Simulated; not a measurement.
**CdS (Greenockite): properties at the relaxed cell**

One table from this session's results is given with a row withheld; the runs are named, their logs left out.

Method: DFT PBE, scalar-relativistic, plane waves, PAW.

1 further run of the same task is left out (set aside as unsound or not needed).

## The structure to begin with

Symmetry: P6_3mc, No. 186, hexagonal system. Conventional cell: a = 4.197 Å, b = 4.197 Å, c = 6.829 Å, α = 90.00°, β = 90.00°, γ = 120.00°. Cd (site symmetry 3m) is surrounded by 4 S at 2.57 Å. S (site symmetry 3m) has 4 Cd at 2.57 Å as nearest neighbours.

Coordinates:

```cif
data_structure
_symmetry_space_group_name_H-M 'P6_3mc'
_symmetry_Int_Tables_number 186
_cell_length_a 4.1966
_cell_length_b 4.1966
_cell_length_c 6.8288
_cell_angle_alpha 90.000
_cell_angle_beta 90.000
_cell_angle_gamma 120.000
_cell_volume 104.15
loop_
_atom_site_label
_atom_site_type_symbol
_atom_site_symmetry_multiplicity
_atom_site_Wyckoff_symbol
_atom_site_fract_x
_atom_site_fract_y
_atom_site_fract_z
_atom_site_occupancy
Cd1 Cd 2 b 0.33333 0.66667 0.99921 1
S1 S 2 b 0.33333 0.66667 0.37579 1
```

It is the result of an earlier relaxation at this level (volume 26.04 Å³/atom; gap on the mesh: 1.11 eV).

Set-up of the first run:

Input file input.yaml:

```yaml
crystal:
  lattice:
    - [4.1965610361, 0.0, 0.0]
    - [-2.098280518, 3.6343284658, 0.0]
    - [0.0, 0.0, 6.8288413438]
  atoms:
    - { symbol: Cd, position: [0.3333333333, 0.6666666667, -0.0007922] }
    - { symbol: Cd, position: [0.6666666667, 0.3333333333, 0.4992078] }
    - { symbol: S, position: [0.3333333333, 0.6666666667, 0.3757922] }
    - { symbol: S, position: [0.6666666667, 0.3333333333, 0.8757922] }
basis:
  ecutwfc: 420
kpoints:
  mp_grid: { grid: [9, 9, 4] }
  band_path:
    path:
      - [[0.0, 0.0, 0.0], [0.5, 0.0, 0.0], [0.33333333, 0.33333333, 0.0], [0.0, 0.0, 0.0], [0.0, 0.0, 0.5], [0.5, 0.0, 0.5], [0.33333333, 0.33333333, 0.5], [0.0, 0.0, 0.5]]
      - [[0.5, 0.0, 0.5], [0.5, 0.0, 0.0]]
      - [[0.33333333, 0.33333333, 0.5], [0.33333333, 0.33333333, 0.0]]
    npoints: 14
hamiltonian:
  xc: pbe
scf:
  occupations: { method: gaussian, width: 0.02 }
  n_extra_bands: 10
output:
  forces: true
  stress: true
  eigenvalues: true
  populations: true
  dos: { projected: true, de: 0.02, nscf_kmesh: { grid: [14, 14, 6] } }
  bader: true
  write_density: true
  write_potential: true
  elf: true
  volumetric_format: npy
```

Started as:

```bash
> dft run input.yaml --threads 2 --pin off --max-ram 5120MiB --backend cpu --events-out ev --progress --plain --runs-dir out
```

Among the steps run: Bands, states and charges; The cell under PBEsol; Relaxing with LDA; The cell under PBE+D3(BJ).

One of the session's tables, all rows but one given; the rest of the session is left out.

It belongs to the step «One structure, several functionals». 

| functional | a (Å) | b (Å) | c (Å) | volume (Å³/atom) | gap on the mesh (eV) |
| --- | --- | --- | --- | --- | --- |
| PBE | 4.197 | 4.197 | 6.829 | 26.04 | 1.11 |
| PBEsol | 4.125 | 4.125 | 6.710 | 24.72 | 1.09 |
| LDA | ? | ? | ? | ? | ? |
| PBE+D3(BJ) | 4.144 | 4.144 | 6.747 | 25.08 | 1.20 |

**Question.** Estimate the row for LDA.

As computed: a (Å): 4.073; b (Å): 4.073; c (Å): 6.639; volume (Å³/atom): 23.85; gap on the mesh (eV): 1.03. In the column «a (Å)» it is the lowest.

Wall-clock times with 4 atoms in the input, where recorded: PBE+D3(BJ) cell relaxation, 36 s; PBEsol cell relaxation, 40 s; PBE cell relaxation, 43 s; LDA cell relaxation, 43 s; PBE single point, 75 s. They ran on 2 threads of Arm Neoverse N1. The times give a sense of scale, and aren't a controlled comparison. The hosts were shared with other jobs. The program was a development build.
